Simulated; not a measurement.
# TiRh (P4/mmm): convergence with dr2 threshold

Aim: find how far dr2 threshold must go before the results for TiRh settle, at LDA. This setting moves, with any that are tied to it; all else stays.

Program: an electronic-structure code. These are calculated values, not measurements. Logs are shortened: lines on timing, memory, paths and dates and some standing lists are left out, and cuts for length are marked.

**1. Starting point**

It takes space group P4/mmm (No. 123, tetragonal). The conventional cell has a = 2.988 Å, b = 2.988 Å, c = 3.350 Å, α = 90.00°, β = 90.00°, γ = 90.00°. Rh (site symmetry 4/mmm) has 8 Ti at 2.70 Å and 4 Rh at 2.99 Å as nearest neighbours. Ti (site symmetry 4/mmm) is surrounded by 8 Rh at 2.70 Å and 4 Ti at 2.99 Å.

**2. With dr2 threshold 0.001**

Input file input.yaml:

```yaml
crystal:
  lattice:
    - [2.988, 0.0, 0.0]
    - [0.0, 2.988, 0.0]
    - [0.0, 0.0, 3.35]
  atoms:
    - { symbol: Rh, position: [0.0, 0.0, 0.0] }
    - { symbol: Ti, position: [0.5, 0.5, 0.5] }
kpoints:
  mp_grid: { grid: [9, 9, 8] }
scf:
  occupations: { method: fermi_dirac, width: 0.05 }
  convergence: { dr2_threshold: 0.001 }
hamiltonian:
  xc: lda
  pseudopotentials: { kind: all_electron, lapw: { basis_error: 0.001 } }
output:
  forces: true
  stress: true
  eigenvalues: true
```

Potentials or basis: all-electron LAPW, scalar-relativistic.

The run is started by

```bash
$ dft run input.yaml --threads 1 --pin off --max-ram 3072MiB --backend cpu --events-out ev --progress --plain --runs-dir out
```

The log of the run:

```text
Warning: scf.convergence.dr2_threshold = 1e-3 eV is looser than this run's default, which is 1e-7 eV or tighter. The error in the forces grows as the threshold's square root, so leave the key out unless less accurate forces are enough
Warning: output.stress: scf.convergence.dr2_threshold = 1e-3 eV is looser than the 1e-7 eV advised for a printed stress on datasets or a basis made for the crystal, by an estimate of what a threshold leaves in their stress. Set scf.convergence.dr2_threshold to 1e-7 eV or tighter
Warning: RAYON_NUM_THREADS=1 ignored (pool sized by the plan → 1); use --threads N
LAPW: plane waves up to 8.306 Å⁻¹, error target 1.0e-3 eV per atom; small_component_spin mean_spin; Ti in spheres of 1.320 Å, 12 of its electrons in bands, Dirac shells []; Rh in spheres of 1.376 Å, 27 of its electrons in bands, Dirac shells [] (how accurate: hamiltonian.pseudopotentials.lapw.basis_error, Limitations)
Engine: dft, aarch64-unknown-linux-gnu
Pseudopotentials: kind: all_electron
Pseudopotential: Rh, LAPW, valence charge 27, lapw/all_electron/scalar/gaussian/Rh, Koelling and Harmon's equation, gaussian nucleus
Pseudopotential: Ti, LAPW, valence charge 12, lapw/all_electron/scalar/gaussian/Ti, Koelling and Harmon's equation, gaussian nucleus
Functional definition: SPW92
  exchange = slater_x
  correlation = pw_c
Crystal: 2 atoms, lattice volume = 29.909 Å³
Basis set: ecut = 262.8395677400676 eV, 277 PW (Γ), exchange–correlation at level 2
Bands: 24, of which v1, the nominal top of the filled ones, is band 20 counted from 1 (19 counted from 0)
Symmetry: 16 space group operations
Space group: P4/mmm (ITA 123), of the structure as read, at distance tolerance 3.1e-5 Å
k-points: 75 of 648
Non-local potential: Rh, projectors of the file, none
Non-local potential: Ti, projectors of the file, none
Initial density: superposition of atomic densities (chi_scale 0.1, normalization cell, long waves kept (reshape's long-wave potential 0.00 eV rms))
Initial wavefunctions: plane waves of lowest kinetic energy (no species holds an atomic orbital)
Functional: x = slater, c = lda
[... 11 lines left out ...]
SCF 1 converged in 7 iterations: F = -153248.718306 eV  dr2 = 2.51e-5
SCF converged after 7 iterations
Free energy (F): -153248.718306 eV
Harris-Foulkes:  -153248.718352 eV  (|F-HF|=4.56e-5)
Internal energy: -153248.697110 eV  (E = F + TS)
E sigma→0 (E₀):  -153248.707708 eV
Entropy (-TS):   -0.021196 eV (-10.598 meV/atom)
Fermi energy:    19.362476 eV
--- Per-component energies (eV) ---
  E_band       = -3006.942665
  E_kinetic    = 158841.578972
  E_xc         = -4752.369805
  E_electrostatic = -307337.906278  (all electrons and nuclei)
  E_smearing   = -0.021196  (= −TS)
  E_closure    = 0.000000  (closes the sum)
  E_atoms      = -153231.033743  (free atoms, spherical and without spin; not in F)
  Σ components = -153248.718306   (vs F -153248.718306, Δ=0.00e0)
  Basis errors (estimates in eV, not in F): energy 2.0e-4 per atom: plane waves 1.7e-4 (8.7e-5 summed), levels above the bands 2.3e-22, relativity 4.1e-9, radial functions 3.1e-5, core shells 3.6e-7; eigenvalues (radial functions only) 2.2e-6; not estimated: angular momenta, meshes, grids; target (lapw.basis_error) 1.0e-3; muffin-tin radii Ti 1.320 Å, Rh 1.376 Å
--- Forces (eV/Å), atoms counted from 1 ---
  atom   1  Rh     0.00000000     0.00000000     0.00000000
  atom   2  Ti     0.00000000    -0.00000000     0.00000000
  max |Σ_I F_I| component: 6.90e-31 eV/Å
--- Stress (GPa, compression-positive) ---
      -12.930978       0.000000       0.000000
        0.000000     -12.930978       0.000000
        0.000000       0.000000      -9.930594
  P = ⅓ Tr σ = -11.9309 GPa (-119.309 kbar)
--- Band table (eV; the first three rows and the last of 75) ---
  k-point 0: bands = ["-277.7554", "-277.7528", "-277.7372", "-277.7372", "-277.7147", "-59.2857", "-37.4792", "-27.2156", "-27.1940", "-27.1940", "-13.9822", "-13.8840", "-13.8840", "11.9628", "14.1986", "14.3059", "16.9488", "16.9488", "17.6247", "19.6818", "20.5847", "21.8847", "22.0031", "22.0031"]
  k-point 1: bands = ["-277.7554", "-277.7528", "-277.7372", "-277.7372", "-277.7147", "-59.2855", "-37.4788", "-27.2194", "-27.1934", "-27.1934", "-13.9994", "-13.8844", "-13.8844", "12.2219", "14.3524", "14.4099", "16.9670", "16.9670", "17.6779", "19.4797", "20.5419", "21.6691", "21.6691", "21.7973"]
  k-point 2: bands = ["-277.7554", "-277.7528", "-277.7372", "-277.7372", "-277.7147", "-59.2847", "-37.4777", "-27.2286", "-27.1918", "-27.1918", "-14.0408", "-13.8855", "-13.8855", "12.9399", "14.6946", "14.7564", "17.0226", "17.0226", "17.8155", "18.9660", "20.3113", "20.9735", "20.9735", "21.5779"]
  k-point 74: bands = ["-277.7554", "-277.7528", "-277.7372", "-277.7372", "-277.7147", "-59.2652", "-37.4124", "-27.3075", "-27.3071", "-27.2244", "-14.1351", "-14.1341", "-14.0348", "15.1991", "15.5057", "15.5764", "17.4307", "17.5826", "17.6814", "18.3807", "19.1570", "21.5388", "22.0520", "27.0572"]
```

Run time: 14 s. Hardware: 1 thread of Arm Neoverse V2, shared host; peak memory 0.38 GiB.

Results:

* Free energy: -153248.7183 eV
* Pressure: -11.9 GPa
* Band gap on the k mesh: none (metal or under the smearing width)

**3. With dr2 threshold 0.0001**

Changes to input.yaml since step 2:

```diff
@@ -12,3 +12,3 @@
   occupations: { method: fermi_dirac, width: 0.05 }
-  convergence: { dr2_threshold: 0.001 }
+  convergence: { dr2_threshold: 0.0001 }
 hamiltonian:
```

Potentials or basis: all-electron LAPW, scalar-relativistic.

The run is started by

```bash
$ dft run input.yaml --threads 1 --pin off --max-ram 3072MiB --backend cpu --events-out ev --progress --plain --runs-dir out
```

Wall time 14 s (1 thread of Arm Neoverse V2, shared host); peak memory 0.38 GiB.

What came out:

- Free energy: -153248.7183 eV
- Pressure: -11.9 GPa
- Band gap on the k mesh: none (metal or under the smearing width)

**4. With dr2 threshold 1e-05**

Changes to input.yaml since step 3:

```diff
@@ -12,3 +12,3 @@
   occupations: { method: fermi_dirac, width: 0.05 }
-  convergence: { dr2_threshold: 0.0001 }
+  convergence: { dr2_threshold: 1.0e-05 }
 hamiltonian:
```

The run is started by

```bash
$ dft run input.yaml --threads 1 --pin off --max-ram 3072MiB --backend cpu --events-out ev --progress --plain --runs-dir out
```

Run time: 16 s. Hardware: 1 thread of Arm Neoverse V2, shared host; peak memory 0.39 GiB.

Results:

| Property | Result |
| --- | --- |
| Free energy | -153248.7183 eV |
| Pressure | -11.9 GPa |
| Band gap on the k mesh | none (metal or under the smearing width) |

**5. With dr2 threshold 1e-06**

Changes to input.yaml since step 4:

```diff
@@ -12,3 +12,3 @@
   occupations: { method: fermi_dirac, width: 0.05 }
-  convergence: { dr2_threshold: 1.0e-05 }
+  convergence: { dr2_threshold: 1.0e-06 }
 hamiltonian:
```

The run is started by

```bash
$ dft run input.yaml --threads 1 --pin off --max-ram 3072MiB --backend cpu --events-out ev --progress --plain --runs-dir out
```

Run time: 17 s. Hardware: 1 thread of Arm Neoverse V2, shared host; peak memory 0.38 GiB.

Results:

```yaml
Free_energy: -153248.7183 eV
Pressure: -11.9 GPa
Band_gap_on_the_k_mesh: none (metal or under the smearing width)
```

**6. With dr2 threshold 1e-07**

Changes to input.yaml since step 5:

```diff
@@ -12,3 +12,3 @@
   occupations: { method: fermi_dirac, width: 0.05 }
-  convergence: { dr2_threshold: 1.0e-06 }
+  convergence: { dr2_threshold: 1.0e-07 }
 hamiltonian:
```

Potentials or basis: all-electron LAPW, scalar-relativistic.

The run is started by

```bash
$ dft run input.yaml --threads 1 --pin off --max-ram 3072MiB --backend cpu --events-out ev --progress --plain --runs-dir out
```

Wall time 18 s (1 thread of Arm Neoverse V2, shared host); peak memory 0.39 GiB.

Results:

```
Free energy            : -153248.7183 eV
Pressure               : -11.9 GPa
Band gap on the k mesh : none (metal or under the smearing width)
```

**7. With dr2 threshold 1e-08**

Changes to input.yaml since step 6:

```diff
@@ -12,3 +12,3 @@
   occupations: { method: fermi_dirac, width: 0.05 }
-  convergence: { dr2_threshold: 1.0e-07 }
+  convergence: { dr2_threshold: 1.0e-08 }
 hamiltonian:
```

The run is started by

```bash
$ dft run input.yaml --threads 1 --pin off --max-ram 3072MiB --backend cpu --events-out ev --progress --plain --runs-dir out
```

Wall time 18 s (1 thread of Arm Neoverse V2, shared host); peak memory 0.38 GiB.

The run converged. Its results:

| Item | Value |
| --- | --- |
| Free energy | -153248.7183 eV |
| Pressure | -11.9 GPa |
| Band gap on the k mesh | none (metal or under the smearing width) |

**8. With dr2 threshold 1e-10**

Changes to input.yaml since step 7:

```diff
@@ -12,3 +12,3 @@
   occupations: { method: fermi_dirac, width: 0.05 }
-  convergence: { dr2_threshold: 1.0e-08 }
+  convergence: { dr2_threshold: 1.0e-10 }
 hamiltonian:
```

The run is started by

```bash
$ dft run input.yaml --threads 1 --pin off --max-ram 3072MiB --backend cpu --events-out ev --progress --plain --runs-dir out
```

Run time: 20 s. Hardware: 1 thread of Arm Neoverse V2, shared host; peak memory 0.39 GiB.

Results (log left out):

```
Free energy            : -153248.7183 eV
Pressure               : -11.9 GPa
Band gap on the k mesh : none (metal or under the smearing width)
```

**9. The series at a glance**

```tsv
dr2 threshold	energy less the tightest run, at zero smearing (meV/atom)	SCF cycles	CPU time (s)	peak memory (GiB)
0.001	0.01	7	14	0.38
0.0001	0.01	7	14	0.38
1e-05	0.00	9	16	0.39
1e-06	0.00	10	17	0.38
1e-07	0.00	12	18	0.39
1e-08	0.00	12	18	0.38
1e-10	0.00	14	20	0.39
```

Against the tightest run, the energy stays within 1 meV/atom from 0.001 on. The tightest run that finished is the yardstick and may itself not be fully converged.
